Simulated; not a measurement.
Clean, relaxed (110) surface of GaSb, space group F-43m (No. 216) (top face towards +c; held atoms: 1, 2, 3, 4, 5, 6, 7, 8):

```yaml
crystal:
  lattice:
    - [8.66808, 0.00000, 0.00000]
    - [0.00000, 6.12926, 0.00000]
    - [0.00000, 0.00000, 22.50106]
  atoms:
    - { symbol: Ga, position: [0.25000, 0.50000, 0.35554] }
    - { symbol: Ga, position: [0.75000, 0.50000, 0.35554] }
    - { symbol: Sb, position: [0.50000, 0.25000, 0.35554] }
    - { symbol: Sb, position: [0.00000, 0.25000, 0.35554] }
    - { symbol: Ga, position: [0.50000, 0.00000, 0.45185] }
    - { symbol: Ga, position: [0.00000, 0.00000, 0.45185] }
    - { symbol: Sb, position: [0.75000, 0.75000, 0.45185] }
    - { symbol: Sb, position: [0.25000, 0.75000, 0.45185] }
    - { symbol: Ga, position: [0.75000, 0.50812, 0.55443] }
    - { symbol: Ga, position: [0.25000, 0.50812, 0.55443] }
    - { symbol: Sb, position: [0.00000, 0.25764, 0.54794] }
    - { symbol: Sb, position: [0.50000, 0.25764, 0.54794] }
    - { symbol: Ga, position: [0.00000, 0.94064, 0.62655] }
    - { symbol: Ga, position: [0.50000, 0.94064, 0.62655] }
    - { symbol: Sb, position: [0.25000, 0.72275, 0.65837] }
    - { symbol: Sb, position: [0.75000, 0.72275, 0.65837] }
```

Method: DFT PBE+D3(BJ), scalar-relativistic, plane waves, PAW. Settings: cutoff 420 eV, Γ-centred mesh 2×3×1 on the computed 21-atom cell, Gaussian smearing of 0.10 eV; no spin polarisation. The cell repeats along c with a dipole correction in the vacuum.

CHF3 is put on the top face, one molecule per 53.1 Å², and relaxed from 2 starts; the cell is lengthened along c to keep the vacuum. E_ads is per molecule, from the clean relaxed slab and the free relaxed molecule; negative means bound; no zero-point or thermal terms, forces under 0.04 eV/Å, and the free molecule is spin-polarised where open-shell. Heights count from the highest slab atom. Δp counts per cell along +c.

| start | E_ads (eV) | molecule | lowest atom's height (Å) | shortest contact | Δp (e·Å) |
| --- | --- | --- | --- | --- | --- |
| heteroatom down, lowest atom F over a top Sb site | -0.05 | whole | 3.71 | F–Sb 3.71 Å | +0.090 |
| upright, lowest atom F over a hollow Ga-Ga-Sb site | -0.22 | whole | 1.82 | F–Ga 3.04 Å | -0.081 |

Each end is the local minimum that its start leads to.

Wall time of the runs, where recorded: PBE+D3(BJ) cell relaxation (2 atoms), 2.3 s; PBE+D3(BJ) single point (3 runs, 5 to 21 atoms), 2.7 to 18 s each; PBE+D3(BJ) relaxation (3 runs, 16 to 21 atoms), 36 s to 13 min each. They ran on 4 threads of AMD EPYC 9R45 (Zen 5) or Intel Xeon 6975P-C (Granite Rapids). Launch command of the longest: `dft run input.yaml --threads 4 --pin off --max-ram 10240MiB --backend cpu --events-out ev --progress --plain --runs-dir out`. The times give a sense of scale, and aren't a controlled comparison. The hosts were shared, so the times are rough. The program was a development build.
